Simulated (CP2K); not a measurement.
# MnSe (F-43m) in CP2K: a series of runs

One crystal, MnSe, is run at these levels: PBEsol; tasks: single point.

Everything below comes from runs of CP2K 2026.2. Logs are shortened: lines on timing, memory, paths and dates and some standing lists are left out, and cuts for length are marked.

## 1. The crystal as given

It takes space group F-43m (No. 216, cubic). The conventional cell has a = 5.820 Å, b = 5.820 Å, c = 5.820 Å, α = 90.00°, β = 90.00°, γ = 90.00°. Se (site symmetry -43m) is surrounded by 4 Mn at 2.52 Å. Around Mn (site symmetry -43m) lie 4 Se at 2.52 Å.

## 2. Single point, PBEsol, collinear spin, ferromagnetic start

File mnse_scf.inp:

```
&GLOBAL
  PROJECT mnse_scf
  RUN_TYPE ENERGY_FORCE
  PRINT_LEVEL LOW
&END GLOBAL
&FORCE_EVAL
  METHOD QS
  STRESS_TENSOR ANALYTICAL
  &DFT
    BASIS_SET_FILE_NAME BASIS_MOLOPT_UZH
    BASIS_SET_FILE_NAME BASIS_MOLOPT
    POTENTIAL_FILE_NAME POTENTIAL_UZH
    UKS T
    MULTIPLICITY 9
    &MGRID
      CUTOFF 500
      REL_CUTOFF 60
      NGRIDS 5
    &END MGRID
    &QS
      METHOD GPW
      EPS_DEFAULT 1.0E-10
    &END QS
    &KPOINTS
      SCHEME MONKHORST-PACK 6 6 6
      GAMMA_CENTERED T
      SYMMETRY T
      SYMMETRY_BACKEND SPGLIB
    &END KPOINTS
    &SCF
      SCF_GUESS ATOMIC
      EPS_SCF 1.0E-6
      MAX_SCF 150
      ADDED_MOS 20 28
      CHOLESKY OFF
      EPS_EIGVAL 1.0E-7
      &DIAGONALIZATION ON
        ALGORITHM STANDARD
      &END DIAGONALIZATION
      &MIXING ON
        METHOD PULAY_MIXING
        ALPHA 0.4
        BETA 1.5
        NBUFFER 6
      &END MIXING
      &SMEAR ON
        METHOD FERMI_DIRAC
        ELECTRONIC_TEMPERATURE [K] 580.226
      &END SMEAR
    &END SCF
    &XC
      &XC_FUNCTIONAL
        &PBE
          PARAMETRIZATION PBESOL
        &END PBE
      &END XC_FUNCTIONAL
    &END XC
    &PRINT
      &KPOINTS ON
      &END KPOINTS
      &MULLIKEN ON
      &END MULLIKEN
      &MO ON
        ENERGIES T
        OCCUPATION_NUMBERS T
        &EACH
          QS_SCF 0
        &END EACH
        ADD_LAST NUMERIC
      &END MO
      &LOWDIN ON
      &END LOWDIN
      &HIRSHFELD ON
        SHAPE_FUNCTION DENSITY
      &END HIRSHFELD
    &END PRINT
  &END DFT
  &SUBSYS
    &CELL
      A 8.2307229330 0.0000000000 0.0000000000
      B 2.0576807333 3.5640075757 0.0000000000
      C 2.0576807333 1.1880025252 3.3601785667
      PERIODIC XYZ
    &END CELL
    &COORD
      SCALED
      Se  0.3750000000 0.7500000000 0.7500000000
      Se  0.8750000000 0.7500000000 0.7500000000
      Mn  0.0000000000 0.0000000000 0.0000000000
      Mn  0.5000000000 0.0000000000 0.0000000000
    &END COORD
    &KIND Se
      BASIS_SET DZVP-MOLOPT-PBE-GTH-q6
      POTENTIAL GTH-PBE-q6
    &END KIND
    &KIND Mn
      BASIS_SET DZVP-MOLOPT-SR-GTH-q15
      POTENTIAL GTH-PBE-q15
      POTENTIAL_FILE_NAME GTH_POTENTIALS
      MAGNETIZATION 4.0
    &END KIND
    &PRINT
      &ATOMIC_COORDINATES ON
      &END ATOMIC_COORDINATES
      &CELL ON
      &END CELL
    &END PRINT
  &END SUBSYS
  &PRINT
    &FORCES ON
    &END FORCES
    &STRESS_TENSOR ON
    &END STRESS_TENSOR
  &END PRINT
&END FORCE_EVAL
```

Potentials or basis: POTENTIAL_UZH Se GTH-PBE-q6; GTH_POTENTIALS Mn GTH-PBE-q15; DZVP-MOLOPT-PBE-GTH, DZVP-MOLOPT-SR-GTH basis.

Launch:

```bash
> OMP_NUM_THREADS=1 cp2k.psmp -i mnse_scf.inp -o mnse_scf.out
```

mnse_scf.out:

```text

 CP2K| version string:                                       CP2K version 2026.2
 CP2K| Input file name                                              mnse_scf.inp

 GLOBAL| Force Environment number                                              1
 GLOBAL| Basis set file name                                    BASIS_MOLOPT_UZH
 GLOBAL| Potential file name                                       POTENTIAL_UZH
 GLOBAL| MM Potential file name                                     MM_POTENTIAL
 GLOBAL| Coordinate file name                                      __STD_INPUT__
 GLOBAL| Method name                                                        CP2K
 GLOBAL| Project name                                                   mnse_scf
 GLOBAL| Run type                                                   ENERGY_FORCE
 GLOBAL| FFT library                                                       FFTW3
[... 8 lines left out ...]
 GLOBAL| CPU model name                                                  UNKNOWN

 CELL| Volume [angstrom^3]:                                            98.568684
 CELL| Vector a [angstrom]:       8.231     0.000     0.000   |a| =     8.230723
 CELL| Vector b [angstrom]:       2.058     3.564     0.000   |b| =     4.115361
 CELL| Vector c [angstrom]:       2.058     1.188     3.360   |c| =     4.115361
 CELL| Angle (b,c), alpha [degree]:                                    60.000000
 CELL| Angle (a,c), beta  [degree]:                                    60.000000
 CELL| Angle (a,b), gamma [degree]:                                    60.000000
 CELL| Numerically orthorhombic:                                              NO
 CELL| Periodicity                                                           XYZ

 CELL_REF| Volume [angstrom^3]:                                        98.568684
 CELL_REF| Vector a [angstrom     8.231     0.000     0.000   |a| =     8.230723
 CELL_REF| Vector b [angstrom     2.058     3.564     0.000   |b| =     4.115361
 CELL_REF| Vector c [angstrom     2.058     1.188     3.360   |c| =     4.115361
 CELL_REF| Angle (b,c), alpha [degree]:                                60.000000
 CELL_REF| Angle (a,c), beta  [degree]:                                60.000000
 CELL_REF| Angle (a,b), gamma [degree]:                                60.000000
 CELL_REF| Numerically orthorhombic:                                          NO
[... 11 lines left out ...]

  Total number of            - Atomic kinds:                                   2
                             - Atoms:                                          4
                             - Shell sets:                                     4
                             - Shells:                                        26
                             - Primitive Cartesian functions:                 20
                             - Cartesian basis functions:                     90
                             - Spherical basis functions:                     78

  Maximum angular momentum of- Orbital basis functions:                        3
                             - Local part of the GTH pseudopotential:          2
                             - Non-local part of the GTH pseudopotential:      4

 MODULE QUICKSTEP: ATOMIC COORDINATES IN ANGSTROM
[... 128 lines left out ...]

  Total energy:                                              -226.79597551541798
  Total energy (extrapolated to T->0):                       -226.79583901294203

 MO| ALPHA EIGENVALUES AND OCCUPATION NUMBERS FOR K POINT 1
 MO|
 MO|  Index      Eigenvalue [a.u.]        Eigenvalue [eV]             Occupation
 MO|      1              -2.919133             -79.433645               1.000000
 MO|      2              -2.919132             -79.433616               1.000000
 MO|      3              -1.665534             -45.321475               1.000000
 MO|      4              -1.665525             -45.321245               1.000000
 MO|      5              -1.665498             -45.320513               1.000000
 MO|      6              -1.665491             -45.320323               1.000000
[... 700 lines left out ...]
 MO|     44               0.970445              26.407165               0.000000
 MO|     45               1.011236              27.517117               0.000000
 MO| Sum:                                                              16.000346
 MO| E(Fermi):            0.202328 a.u.          5.505630 eV

 [... the levels of further k-points ...]

  Integrated spin density:                                          9.9360558684
  Integrated absolute spin density:                                 9.9360558684

 !-----------------------------------------------------------------------------!
                     Mulliken Population Analysis

 #  Atom  Element  Kind  Atomic population (alpha,beta) Net charge  Spin moment
       1     Se       1         3.320905     3.209216    -0.530121     0.111689
       2     Se       1         3.320905     3.209216    -0.530121     0.111689
       3     Mn       2         9.663109     4.806770     0.530121     4.856339
       4     Mn       2         9.663109     4.806770     0.530121     4.856339
 # Total charge and spin       25.968028    16.031972     0.000000     9.936056

 !-----------------------------------------------------------------------------!

 !-----------------------------------------------------------------------------!
                           Hirshfeld Charges

  #Atom  Element  Kind  Ref Charge     Population       Spin moment  Net charge
      1       Se     1       6.000    3.255   2.881            0.374     -0.136
      2       Se     1       6.000    3.255   2.881            0.374     -0.136
      3       Mn     2      15.000    9.729   5.135            4.594      0.136
      4       Mn     2      15.000    9.729   5.135            4.594      0.136

  Total Charge                                                           -0.000
 !-----------------------------------------------------------------------------!

 LOWDIN POPULATION ANALYSIS

 #  Atom  Element  Kind  Atomic population (alpha,beta) Net charge  Spin moment
       1     Se       1         2.835022     2.600461     0.564517     0.234561
       2     Se       1         2.835022     2.600461     0.564517     0.234561
       3     Mn       2        10.148992     5.415525    -0.564517     4.733467
       4     Mn       2        10.148992     5.415525    -0.564517     4.733467
 # Total charge and spin       25.968028    16.031972     0.000000     9.936056

 ENERGY| Total FORCE_EVAL ( QS ) energy [hartree]           -226.795988686564812

 FORCES| Atomic forces [hartree/bohr]
 FORCES|   Atom     x               y               z               |f|
 FORCES|      1  1.80204342E-05 -1.10873192E-05 -7.83554037E-06   2.25623666E-05
 FORCES|      2  1.80204342E-05 -1.10873192E-05 -7.83554038E-06   2.25623666E-05
 FORCES|      3 -1.72986627E-05  1.01996832E-05  7.20792377E-06   2.13361532E-05
 FORCES|      4 -1.72986627E-05  1.01996832E-05  7.20792383E-06   2.13361532E-05
 FORCES| Sum     1.44354307E-06 -1.77527188E-06 -1.25523315E-06
 FORCES| Total atomic force                                       2.60979254E-06

 STRESS| Analytical stress tensor [bar]
 STRESS|                        x                   y                   z
 STRESS|      x        1.48771133683E+04  -1.14011258816E+02  -8.06140789282E+01
 STRESS|      y       -1.14011258816E+02   1.47507396742E+04   4.46663760840E+01
 STRESS|      z       -8.06140789282E+01   4.46663760840E+01   1.47191601410E+04
 STRESS| 1/3 Trace                                             1.47823377279E+04
 STRESS| Determinant                                           3.22978048323E+12

 STRESS| Eigenvectors and eigenvalues of the analytical stress tensor [bar]
 STRESS|                        1                   2                   3
 STRESS| Eigenvalues   1.46822627461E+04   1.46875747913E+04   1.49771756462E+04
 STRESS|      x           0.582489644403      0.000390674550      0.812838029091
 STRESS|      y           0.664070698593     -0.576897781530     -0.475603886587
 STRESS|      z           0.468738649391      0.816816256596     -0.336296419142
```

Wall time 60 s (1 thread of Arm Neoverse V1, shared host); peak memory 0.58 GiB.

Results:

| Property | Result |
| --- | --- |
| Free energy | -6171.4327 eV |
| Pressure | 1.5 GPa |
| Net moment | 9.94 μB per cell |
| Absolute moment | 9.94 μB per cell |
| Site moments | Se +0.11; Mn +4.86 μB |
| Mulliken charges | Se -0.53; Mn +0.53 e |
| Hirshfeld charges | Se -0.14; Mn +0.14 e |

Caveat: Mulliken charges move with the basis; the potentials were made for another functional, which shifts forces and pressure; the basis of atomic orbitals isn't converged, which shifts pressures, moduli and gaps; only a ferromagnetic start was run, and an antiferromagnetic order may lie lower in energy.

## 3. Single point, PBEsol, collinear spin, ferromagnetic start

Changes to mnse_scf.inp since step 2:

```diff
@@ -13,3 +13,3 @@
     UKS T
-    MULTIPLICITY 9
+    MULTIPLICITY 13
     &MGRID
@@ -33,3 +33,3 @@
       MAX_SCF 150
-      ADDED_MOS 20 28
+      ADDED_MOS 20 32
       CHOLESKY OFF
@@ -99,3 +99,3 @@
       POTENTIAL_FILE_NAME GTH_POTENTIALS
-      MAGNETIZATION 4.0
+      MAGNETIZATION 5.5
     &END KIND
```

Potentials or basis: POTENTIAL_UZH Se GTH-PBE-q6; GTH_POTENTIALS Mn GTH-PBE-q15; DZVP-MOLOPT-PBE-GTH, DZVP-MOLOPT-SR-GTH basis.

Launch:

```bash
> OMP_NUM_THREADS=1 cp2k.psmp -i mnse_scf.inp -o mnse_scf.out
```

Run time: 67 s. Hardware: 1 thread of Arm Neoverse V1, shared host; peak memory 0.58 GiB.

The run converged. Its results:

* Free energy: -6171.4327 eV
* Pressure: 1.5 GPa
* Band gap on the k mesh: none (metal or under the smearing width)
* Net moment: 9.94 μB per cell
* Absolute moment: 9.94 μB per cell
* Site moments: Se +0.11; Mn +4.86 μB
* Mulliken charges: Se -0.53; Mn +0.53 e
* Hirshfeld charges: Se -0.14; Mn +0.14 e

Levels at points of the mesh, in eV from the Fermi level:
Spin up:
| k point | band 22 | band 23 | band 24 | band 25 | band 26 | band 27 | band 28 | band 29 | band 30 | band 31 |
| --- | --- | --- | --- | --- | --- | --- | --- | --- | --- | --- |
| (0.00, 0.00, 0.00) | -0.93 | -0.93 | 0.13 | 0.13 | 0.13 | 0.61 | 2.32 | 5.91 | 5.91 | 5.91 |
| (0.00, 0.00, 0.50) | -3.14 | -2.43 | -2.43 | -0.93 | -0.93 | 2.32 | 3.04 | 3.62 | 6.51 | 6.51 |
| (0.50, 0.00, 0.00) | -2.12 | -0.42 | -0.42 | -0.42 | -0.42 | 2.30 | 2.30 | 6.35 | 6.35 | 6.53 |
| (0.50, 0.00, 0.50) | -3.18 | -2.10 | -2.10 | -1.68 | -1.68 | 3.73 | 3.73 | 5.44 | 5.44 | 7.63 |
Spin down:
| k point | band 14 | band 15 | band 16 | band 17 | band 18 | band 19 |
| --- | --- | --- | --- | --- | --- | --- |
| (0.00, 0.00, 0.00) | -3.09 | -3.05 | -3.05 | 0.80 | 0.80 | 0.82 |
| (0.00, 0.00, 0.50) | -3.24 | -3.05 | -3.05 | 0.14 | 0.69 | 0.81 |
| (0.50, 0.00, 0.00) | -3.07 | -3.07 | -3.07 | 0.76 | 0.76 | 0.76 |
| (0.50, 0.00, 0.50) | -3.67 | -3.15 | -3.15 | 0.33 | 0.33 | 0.82 |

Caveat: Mulliken charges move with the basis; the potentials were made for another functional, which shifts forces and pressure; the basis of atomic orbitals isn't converged, which shifts pressures, moduli and gaps; semilocal functionals often make such compounds metallic where correlation or magnetic order opens a gap, which also shifts bond lengths; only a ferromagnetic start was run, and an antiferromagnetic order may lie lower in energy.
